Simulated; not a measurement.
## TiSi: how the smearing width on a coarse mesh moves the results

These are results of DFT PBE, scalar-relativistic, plane waves, PAW, not measurements.

```
Ti Si
1.0
     3.61800    0.00000    0.00000
     0.00000    6.49200    0.00000
     0.00000    0.00000    4.97300
Ti Si
4 4
Direct
  0.00000 0.50000 0.00000
  0.50000 0.50000 0.50000
  0.50000 0.00000 0.50000
  0.00000 0.00000 0.00000
  0.00000 0.76600 0.62500
  0.00000 0.23400 0.62500
  0.50000 0.28800 0.07800
  0.50000 0.71200 0.07800
```

| Property | Result |
| --- | --- |
| plane-wave cutoff | 420 eV |
| Γ-centred k-mesh | 5×3×4 |
| spin treatment | unpolarised |

The atoms stay fixed while the smearing width on a coarse mesh is varied. ΔE is the energy extrapolated to zero smearing, less that of the reference run (10×6×8 Γ-centred mesh, Gaussian smearing 0.1 eV). The cell isn't necessarily relaxed at this level. Pressure is positive in compression.

```csv
"rule, width (eV)",ΔE (meV/atom),"ΔF, free energy (meV/atom)",P (GPa),largest change of a force component (eV/Å)
Gaussian 0.01,-2.44,-0.52,17.47,0.116
Gaussian 0.05,-2.51,-0.76,17.49,0.102
Gaussian 0.1,-2.24,-1.41,17.51,0.095
Gaussian 0.2,-0.76,-6.26,17.60,0.071
Gaussian 0.4,0.67,-30.6,17.87,0.105
```

Cost: 5 runs of about 1.3 core-minutes in all, on Intel Xeon Processor @ 2.50GHz (Skylake/Cascade Lake) (shared hosts).